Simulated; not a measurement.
**Ba5V3ClO12: field gradients at two levels of theory**

Cell: a measured structure from the Crystallography Open Database (COD), ions relaxed with PBE at fixed cell.

Space group P6_3/m (No. 176); a = 10.5565, c = 7.7584 Å, γ = 120.00°.

```
site  Wyckoff  site symmetry       x       y       z
 Ba1       4f            3..  0.3333  0.6667  0.9991
 Ba5       6h            m..  0.2555  0.0093  0.2500
   V       6h            m..  0.3708  0.4048  0.2500
  Cl       2b           -3..  0.0000  0.0000  0.0000
 O19       6h            m..  0.4705  0.5938  0.2500
 O25       6h            m..  0.4800  0.3257  0.2500
 O31      12i              1  0.2586  0.3543  0.0733
```

One atom of each set is listed.

First run. Method: Kohn–Sham DFT, PBE, plane waves and PAW, scalar-relativistic, 420 eV cutoff, Γ-centred 3×3×3 k-points, Fermi–Dirac smearing 0.02 eV.

| site | V_zz (10²¹ V/m²) | η |
| --- | --- | --- |
| Ba1 | -6.26 | 0.00 |
| Ba5 | -9.57 | 0.70 |
| V | -2.46 | 0.16 |
| Cl | 2.60 | 0.00 |
| O19 | 1.39 | 0.10 |
| O25 | -1.42 | 0.53 |
| O31 | -1.18 | 0.62 |

Second run. The same atoms and settings, except that the functional is r2SCAN and the cutoff is 500 eV.

(1) What does the second run give?

## Answers

(1) 

| site | V_zz | η | change of V_zz |
| --- | --- | --- | --- |
| Ba1 | -6.50 | 0.00 | -0.24 |
| Ba5 | -9.92 | 0.67 | -0.35 |
| V | -2.52 | 0.14 | -0.06 |
| Cl | 2.56 | 0.00 | -0.04 |
| O19 | 1.69 | 0.05 | +0.30 |
| O25 | -1.56 | 0.70 | -0.14 |
| O31 | -1.37 | 0.72 | -0.19 |

The largest change of V_zz is on Ba5, from -9.57 to -9.92. In per cent, |V_zz| changes by +4 on Ba, +2 on V, -2 on Cl, +10 to +22 on O (all sites that start above 0.5). Where |V_zz| stays above 0.1, η moves most on O25, from 0.53 to 0.70.

Without spin–orbit coupling (the program notes it for Ba) the gradients can shift by some per cent, and by up to a factor of two, as the program warns.
For the second run: The largest force is 0.4 eV/Å, so the atoms aren't at the calculated equilibrium and relaxing them would move these values.

Time and hardware: of two timed runs behind this (inputs of 42 atoms), the shorter took 87 s of wall time and the longer 2 min, on one thread of AMD EPYC 9R45 (Zen 5). Launch command: `dft run input.yaml --threads 1 --pin off --max-ram 3072MiB --backend cpu --events-out ev --progress --plain --runs-dir out`. The hosts were shared, so the times are rough. The program was a development build.
